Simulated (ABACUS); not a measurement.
MnRh under changes of volume

One of the cells (13.746 Å³/atom); the others are scaled copies at fixed shape and fractional positions:

```
Rh Mn
1.0
     2.77893    0.00000    0.00000
     0.00000    2.77893    0.00000
     0.00000    0.00000    3.56000
Rh Mn
1 1
Cartesian
  1.3895 1.3895 1.7800
  0.0000 0.0000 0.0000
```

```yaml
Program: ABACUS 3.10.1
Functional: PBE
Potentials_or_basis: PseudoDojo NC SR 0.4.1 PBE standard
Cutoff: 1320 eV
Density_cutoff: 5279 eV
Basis: plane waves
k_mesh: 10 × 10 × 8
Occupations: fermi-dirac, width 0.05 eV
Spin: collinear spin, ferromagnetic start
Starting_moments: "[0.6, 4.0] μB"
```

| volume (Å³/atom) | energy over the lowest point (meV/atom) | pressure (GPa) | moment (μB per cell) |
| --- | --- | --- | --- |
| 12.921 | 38.49 | 13.6 | 3.19 |
| 13.196 | 18.95 | 9.3 | 3.29 |
| 13.471 | 6.65 | 5.4 | 3.38 |
| 13.746 | 0.79 | 2.1 | 3.48 |
| 14.021 | 0.00 | -0.7 | 3.60 |
| 14.296 | ? | ? | ? |
| 14.571 | 10.68 | -5.6 | 3.78 |

Q: What does the run at 14.296 Å³/atom give?

A: Energy over the lowest point 3.27 meV/atom; pressure -3.2 GPa; moment 3.70 μB per cell.

Worked out: A Birch-Murnaghan fit of order 3 (a polynomial in V^(-2/3)) to the other rows has its minimum at 13.93 Å³/atom with B0 = V·E''(V) = 136 GPa (rough, since the energies scatter) at fixed shape and positions, which overstates the stiffness. It gives 3.56 meV/atom at 14.296 Å³/atom, against the run's 3.27, and -dE/dV = -3.2 GPa, against -3.2. A parabola through the other rows of the moment, of slope 0.359 μB per Å³/atom there, gives 3.69 μB, against the run's 3.70.

Energies are extrapolated to zero smearing.

Time and hardware: 7 timed runs behind this (PBE equation of state; inputs of 2 atoms) took 29 to 31 s of wall time each (median 30 s), on 4 MPI ranks of AMD EPYC 9R45 (Zen 5). Launch command: `OMP_NUM_THREADS=1 mpirun -np 4 abacus > log`. The hosts were shared with other jobs.
